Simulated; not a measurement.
**LaAl₂Ge₂**

Method: PBE with spin–orbit coupling; two-component spinors; PAW, 420 eV, Γ-centred 8×8×4 mesh, 0.05 eV Gaussian smearing. The datasets are the program's generated set soft_2.

```
CELL_PARAMETERS angstrom
4.32126 0.00000 0.00000
-2.16063 3.74232 0.00000
0.00000 0.00000 7.03370
ATOMIC_POSITIONS crystal
La 0.00000 0.00000 0.00000
Al 0.33333 0.66667 0.63825
Al 0.66667 0.33333 0.36175
Ge 0.33333 0.66667 0.26997
Ge 0.66667 0.33333 0.73003
```

The chain of runs began from a cell as deposited in COD, expanded in volume.

The run above is the reference. The same cell was run again with other input settings; several of them aren't fit for production, so the rows show the settings' effect and aren't properties of the material.

```tsv
keys changed	outcome	ΔE (meV/atom)	P (GPa)	gap on the mesh (eV)	cell moment (μB)	largest force component (eV/Å)	SCF iterations	rough core-seconds	new warnings
none (reference)	converged	0.0	0.1	metal	0.00 (no moment typed)	0.002	–	–	–
scf.mixing.preconditioner: "ldos"; scf.eigensolver.kind: "davidson"; basis.precision: "f64"; hamiltonian.hubbard: {"sites": [{"species": "La", "l": "f", "u_eff": 4.0}], "double_counting": "fll"}	converged	–	0.4	metal	0.00 (no moment typed)	0.122	10	170	filled band counts differ across k points
kpoints.mp_grid.grid: [8, 8, 4] → [4, 4, 2]	converged	-14.9	0.2	metal	0.00 (no moment typed)	0.084	10	13	–
scf.initial_density.chi_scale: 0.1	converged	0.0	0.1	metal	0.00 (no moment typed)	0.002	10	60	–
scf.mixing.preconditioner: "resta"	converged	0.0	0.1	metal	0.00 (no moment typed)	0.002	11	70	–
```

These changes also left energy (to 0.1 meV/atom), pressure, gap, moment and forces as in the reference: accuracy: "medium"; scf.eigensolver.kind: "davidson"; basis.precision: "f64" | scf.algorithm: "density_mixing"; basis.ecutrho_ratio: 4 → 9.

ΔE is the energy with the smearing extrapolated to zero. It is left out where the change alters the Hamiltonian or the spin treatment. The varied runs start from atomic densities (corrected by the program's trained start where that serves), with the default search for lower states unless a row changes it.

Task: What happens with these changes: basis.xc_grid: 4; scf.convergence.dr2_threshold: 1e-11; hamiltonian.hubbard: {"sites": [{"species": "La", "l": "f", "u_eff": 2.0}], "double_counting": "fll"}?

Result: outcome converged, P (GPa) 0.2, gap on the mesh (eV) metal, cell moment (μB) 0.00 (no moment typed), largest force component (eV/Å) 0.076, SCF iterations 12, rough core-seconds 140, new warnings filled band counts differ across k points.

Changing scf.initial_density.chi_scale only steers the path to self-consistency, so the energy stays within 0.5 meV/atom.

Changing scf.mixing.preconditioner only steers the path to self-consistency, so the energy stays within 0.5 meV/atom.

1 further run (cut off, refused for memory, with changed atoms or starts, or in doubt) is left out.

Hardware for the timed runs behind this: 4 threads of Arm Neoverse V1. The hosts were shared, and the program was a development build.
